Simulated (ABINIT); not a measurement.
Crystal: PRu.

```xyz
8
Lattice="5.5334 0.0000 0.0000 0.0000 3.1849 0.0000 0.0000 0.0000 6.1313" Properties=species:S:1:pos:R:3 pbc="T T T"
Ru    0.0771    2.3887    1.2699
Ru    5.4562    0.7962    4.8613
Ru    2.8438    2.3887    1.7957
Ru    2.6896    0.7962    4.3356
P     4.4836    2.3887    3.4694
P     1.0497    0.7962    2.6619
P     1.7169    2.3887    5.7275
P     3.8164    0.7962    0.4038
```

The cell is a database's computed one.

Program: ABINIT 10.8.3 (patched build). Alike in all runs: task single point; no spin polarisation; cell as given; cutoff (eV) 544; smearing fermi-dirac 0.05 eV; the mesh is coarse, so values aren't converged.

**Question.** Order these runs on this cell by their pressure, lowest first.
A. level LDA; potentials or basis JTH PAW LDA v2.0; k mesh 3 × 5 × 3
B. level PBE; potentials or basis JTH PAW PBE v2.0; k mesh 2 × 3 × 2
C. level PBEsol; potentials or basis JTH PAW PBE v2.0; k mesh 3 × 5 × 3

**Answer.** A (-8.4 GPa), C (-4.0 GPa), B (2.4 GPa).

Caveats: all runs use coarse meshes; the PAW data sets were made with another functional, which shifts forces and pressure a little (some runs).

Wall-clock times with 8 atoms in the input: PBE single point, 66 s; LDA single point, 99 s; PBEsol single point, 2 min. They ran on one thread of Arm Neoverse V1. Launch command: `abinit run.abi > log 2>&1`. This isn't a like-for-like benchmark. The hosts were shared with other jobs, which can slow a run.
